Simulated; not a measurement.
# Two inputs for CaH12Cl2O6

Cell: a refined structure from the COD, ions relaxed with PBE at fixed cell.

Space group P321 (No. 150); a = 7.8760, c = 3.9540 Å, γ = 120.00°.

| site | Wyckoff | site symmetry | x | y | z |
| --- | --- | --- | --- | --- | --- |
| Ca | 1a | 32. | 0.0000 | 0.0000 | 0.0000 |
| H2 | 6g | 1 | 0.7654 | 0.1137 | 0.5182 |
| H8 | 6g | 1 | 0.4359 | 0.1003 | 0.0992 |
| Cl | 2d | 3.. | 0.6667 | 0.3333 | 0.4030 |
| O16 | 3f | .2. | 0.7852 | 0.0000 | 0.5000 |
| O19 | 3e | .2. | 0.3110 | 0.0000 | 0.0000 |

One atom of each set is listed.

Reference run. The numbers come from a DFT calculation (PBE, plane waves and PAW, scalar-relativistic, 420 eV cutoff, Γ-centred 3×3×5 k-points, Fermi–Dirac smearing 0.02 eV).

Q: The input is changed as follows: `hamiltonian.xc`: pbe → rpbe. What happens to V_zz (10²¹ V/m²) and η?

A: 

| site | V_zz reference | η reference | V_zz changed | η changed |
| --- | --- | --- | --- | --- |
| Ca | 0.46 | 0.00 | 0.45 | 0.00 |
| H2 | 3.56 | 0.11 | 3.54 | 0.11 |
| H8 | 3.57 | 0.14 | 3.56 | 0.15 |
| Cl | -3.26 | 0.00 | -3.31 | 0.00 |
| O16 | -13.33 | 0.78 | -13.69 | 0.78 |
| O19 | -14.83 | 0.71 | -15.24 | 0.70 |

The largest change of V_zz is on O19, from -14.83 to -15.24. In per cent, |V_zz| changes by 0 on H, +2 on Cl, +3 on O (all sites that start above 0.5).

On the reference run: The lattice is static: at room temperature water may turn and average the couplings of its hydrogen.

Of two timed runs behind this (inputs of 21 atoms), the shorter needed 9.2 s of wall time and the longer 26 s, on one thread of AMD EPYC 9R45 (Zen 5). Launch command: `dft run input.yaml --threads 1 --pin off --max-ram 3072MiB --backend cpu --events-out ev --progress --plain --runs-dir out`. The hosts were shared with other jobs. The program was a development build.
